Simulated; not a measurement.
# NaFeO2 (R-3m): notebook, part 2 of 2

Earlier steps stand in the parts before.

## 5. Single point, PBE, collinear spin, ferromagnetic start

File input.yaml:

```yaml
crystal:
  lattice:
    - [1.5090029946, 0.8712232851, 5.337054717]
    - [-1.5090029946, 0.8712232851, 5.337054717]
    - [0.0, -1.7424465703, 5.337054717]
  atoms:
    - { symbol: Fe, position: [0.5, 0.5, 0.5], spin: 3.0 }
    - { symbol: Na, position: [0.0, 0.0, 0.0] }
    - { symbol: O, position: [0.23486116, 0.23486116, 0.23486116] }
    - { symbol: O, position: [0.76513884, 0.76513884, 0.76513884] }
hamiltonian:
  xc: pbe
  pseudopotentials: { kind: paw }
magnetization:
  spin_polarized: true
kpoints:
  mp_grid: { grid: [10, 10, 10] }
scf:
  occupations: { method: gaussian, width: 0.022 }
output:
  forces: true
  stress: true
  eigenvalues: true
```

Potentials or basis: built-in PAW.

On the command line:

```bash
$ dft run input.yaml --threads 2 --pin off --max-ram 5632MiB --backend cpu --events-out ev --progress --plain --runs-dir out
```

Log:

```text
Warning: RAYON_NUM_THREADS=2 ignored (pool sized by the plan → 2); use --threads N
basis.fft_grid_basis auto: the FFT boxes are laid along the combinations [[1, 0, -1], [0, 1, -1], [0, 0, 1]] of the cell's own vectors, 3.018, 3.018 and 5.614 Å long. The dense box has 24×24×40 points. Along the cell's own vectors, as sized, it would have 40×40×40, 2.78 times as many. Of the 12 symmetry operations that the crystal satisfies within crystal.symmetry.tolerance (time reversal apart; of a slab, those that keep its plane) the dense box along the cell's own vectors carries 12, and the one as laid loses 8 of those. basis.fft_grid_basis: typed keeps the cell's own vectors: state it where this run's energies or levels are differenced outside the engine with another run's, or held beside a run that keeps those vectors.
Engine: dft, x86_64-unknown-linux-gnu
Pseudopotentials: kind: paw
Pseudopotential: Fe, paw, valence charge 16, recommended cutoff 420 eV (normal), Fe.paw
Pseudopotential: Na, paw, valence charge 9, recommended cutoff 420 eV (normal), Na.paw
Pseudopotential: O, paw, valence charge 6, recommended cutoff 420 eV (normal), O.paw
Functional definition: PBE
  parameter kappa = 0.804
  parameter beta = 0.06672455060314922
  exchange = pbe_x(kappa = kappa, mu = beta*pi^2/3)
  correlation = pbe_c(beta = beta)
Crystal: 4 atoms, lattice volume = 42.099 Å³
Basis set: ecut = 420 eV, 809 PW (Γ), FFT grids on a1−a3, a2−a3, a3, exchange–correlation on 48×48×80 points (8 copies of the dense FFT grid, shifted against one another)
Bands: 24, of which v1, the nominal top of the filled ones, is band 19 counted from 1 (18 counted from 0)
Symmetry: 12 space group operations
Space group: R-3m (ITA 166), of the structure as read, at distance tolerance 3.5e-5 Å
Magnetic group: BNS 166.97 (UNI 1327), of the structure as read, at distance tolerance 3.5e-5 Å
k-points: 116 of 1000
Non-local potential: Fe, projectors of the file, l = 0: 3, l = 1: 2, l = 2: 3, l = 3: 1
Non-local potential: Na, projectors of the file, l = 0: 3, l = 1: 2, l = 2: 1
Non-local potential: O, projectors of the file, l = 0: 2, l = 1: 2, l = 2: 1
PAW form: soft (Blöchl's): semilocal exchange-correlation on the pseudo side does not see the compensation charge
PAW one-centre angular grid: Fe, 590 points (default); XC on 64 Gauss nodes
PAW one-centre angular grid: Na, 110 points (default); XC on 64 Gauss nodes
PAW one-centre angular grid: O, 110 points (default); XC on 64 Gauss nodes
Initial density: superposition of atomic densities (chi_scale 0.1, normalization cell, long waves kept (reshape's long-wave potential 0.11 eV rms))
Starting moments: Σ|m| = 3 μB on 1 of 4 sites
Initial wavefunctions: pseudopotential atomic-orbital guess
[... 18 lines left out ...]
SCF iter  14: F=-7102.195270 eV  HF=-7102.195270 eV  |F-HF|=9.24e-10  |Δ(HF+E_count)|=   1.09e-7  Δρ=7.34e-6 (↑2.77e-6 ↓7.34e-6)  dr2=2.08e-8  dr2_m=6.82e-9  M=4.912 μB ∫|m|=4.917 μB  ethr=2.59e-10  ⟨swp⟩=4.8  Hψ=21495  notcnv=0
SCF 1 converged in 14 iterations: F = -7102.195270 eV  dr2 = 2.08e-8
SCF converged after 14 iterations
Magnetization: 4.9119 μB (20.9560 up, 16.0440 down)
Absolute magnetization: 4.9173 μB (∫|ρ↑−ρ↓|, with the PAW one-centre terms)
Spin contamination: 0.0079 ħ² per cell (⟨S²⟩ above its minimum at these occupations)
Per-site moments (μB) at R_I (Å): [(3.788967134526067, 0.848217481533292), (0.009428631579854962, 0.969327456083251), (0.36829515412310904, 0.8482174815332924), (0.3682951541231096, 0.848217481533292)]
Free energy (F): -7102.195270 eV
Harris-Foulkes:  -7102.195270 eV  (|F-HF|=9.24e-10)
Internal energy: -7102.194923 eV  (E = F + TS)
E sigma→0 (E₀):  -7102.195097 eV
Entropy (-TS):   -0.000346 eV (-0.087 meV/atom)
Fermi energy:    9.590934 eV
--- Per-component energies (eV) ---
  E_band       = -517.481429
  E_kinetic    = 808.690196
  E_local      = -4496.136396  (includes V_loc(G=0)·N_el)
  E_nonlocal   = 438.497751
  E_hartree    = 1764.066542
  E_xc         = -302.450936
  E_vxc        = -387.519247  (∫ρ·V_xc dr)
  E_paw        = -1946.369063  (= ΣΔE_a)
  E_vpaw       = -409.160755  (= ΣTr[D̂ρ^β])
  E_aug_tail   = 0.005455  (compensation charges beyond the density's cutoff)
  E_ewald      = -3368.498473
  E_smearing   = -0.000346  (= −TS)
  E_closure    = -0.000000  (closes the sum)
  Σ components = -7102.195270   (vs F -7102.195270, Δ=0.00e0)
--- Forces (eV/Å), atoms counted from 1 ---
  atom   1  Fe    -0.00000000    -0.00000000     0.00000000
  atom   2  Na     0.00000000     0.00000000    -0.00000000
  atom   3  O      0.00000000    -0.00000000     0.18793714
  atom   4  O      0.00000000     0.00000000    -0.18793714
  max |Σ_I F_I| component: 2.78e-17 eV/Å
--- Stress (GPa, compression-positive) ---
        5.475974       0.000000       0.000000
        0.000000       5.475974      -0.000000
        0.000000      -0.000000       5.608064
  P = ⅓ Tr σ = 5.5200 GPa (55.200 kbar)
--- Band table (eV; the first three rows and the last of 232) ---
  k-point 0 ↑: bands = ["-81.1649", "-47.1587", "-47.1315", "-47.1315", "-41.0266", "-13.0264", "-12.8735", "-12.8735", "-9.5353", "-8.1518", "2.8363", "3.7209", "3.7209", "5.5416", "5.5416", "6.7518", "7.3250", "7.5174", "7.5174", "9.6109", "9.6109", "12.6374", "16.4223", "18.6626"]
  k-point 1 ↑: bands = ["-81.1645", "-47.1581", "-47.1357", "-47.1325", "-41.0245", "-13.0156", "-12.9011", "-12.8783", "-9.4369", "-8.1576", "2.9764", "3.6693", "3.7847", "5.3909", "5.4515", "6.5816", "7.3162", "7.4255", "7.5372", "9.3165", "9.5587", "13.1472", "16.8529", "18.7471"]
  k-point 2 ↑: bands = ["-81.1635", "-47.1565", "-47.1465", "-47.1352", "-41.0188", "-12.9887", "-12.9693", "-12.8907", "-9.1745", "-8.1701", "3.3029", "3.6319", "3.9369", "4.8131", "5.2947", "6.2671", "7.1657", "7.4242", "7.4852", "8.7613", "9.4697", "14.3195", "17.7488", "19.0180"]
  k-point 115 ↓: bands = ["-76.4138", "-42.5310", "-42.4856", "-42.4856", "-41.0181", "-13.0223", "-12.8652", "-12.8652", "-8.6968", "-7.7759", "4.6869", "5.7781", "5.7781", "6.6433", "8.0843", "8.0843", "9.7346", "9.7346", "10.4166", "12.2705", "12.2705", "15.3452", "15.6031", "18.8914"]
```

Wall time 9.3 s (2 threads of Intel Xeon Platinum 8259CL at 2.50GHz (Skylake/Cascade Lake), shared host); peak memory 0.53 GiB.

Results:

```
Free energy            : -7102.1953 eV
Pressure               : 5.5 GPa
Largest force          : 0.188 eV/Å
Band gap on the k mesh : none (metal or under the smearing width)
Net moment             : 4.91 μB per cell
Absolute moment        : 4.92 μB per cell
Site moments           : Fe +3.79; Na +0.01; O +0.37 μB
```

Forces on the atoms (eV/Å):
```
Fe   0.000  0.000  0.000
Na   0.000  0.000  0.000
O    0.000  0.000  0.188
O    0.000  0.000 -0.188
```

Caveat: the pressure holds a Pulay correction of +0.6 GPa for the finite cutoff; a cell with one magnetic atom can't hold antiferromagnetic order, which such compounds often take; semilocal functionals often make such compounds metallic where correlation or magnetic order opens a gap, which also shifts bond lengths. With open d or f shells a metallic result of PBE can be an artefact of self-interaction; +U or a hybrid may open a gap.

## 6. Overview

```tsv
smearing	gap on the mesh (eV)	pressure (GPa)	moment (μB)	largest force (eV/Å)
gaussian 0.019 eV	none	5.5	4.91	0.19
gaussian 0.02 eV	none	5.5	4.91	0.19
gaussian 0.021 eV	none	5.5	4.91	0.19
gaussian 0.022 eV	none	5.5	4.91	0.19
```

Alike in all rows: task single point; level PBE; potentials or basis built-in PAW; spin collinear, ferromagnetic start; cell as given; k mesh 10 × 10 × 10; cutoff (eV) 420.

Every run on the cell as given and a fine mesh finds a metal.

Caveats: a cell with one magnetic atom can't hold antiferromagnetic order, which such compounds often take; semilocal functionals often make such compounds metallic where correlation or magnetic order opens a gap, which also shifts bond lengths.

Total energies depend on the potentials used, so only differences within one code and one set of settings carry meaning.
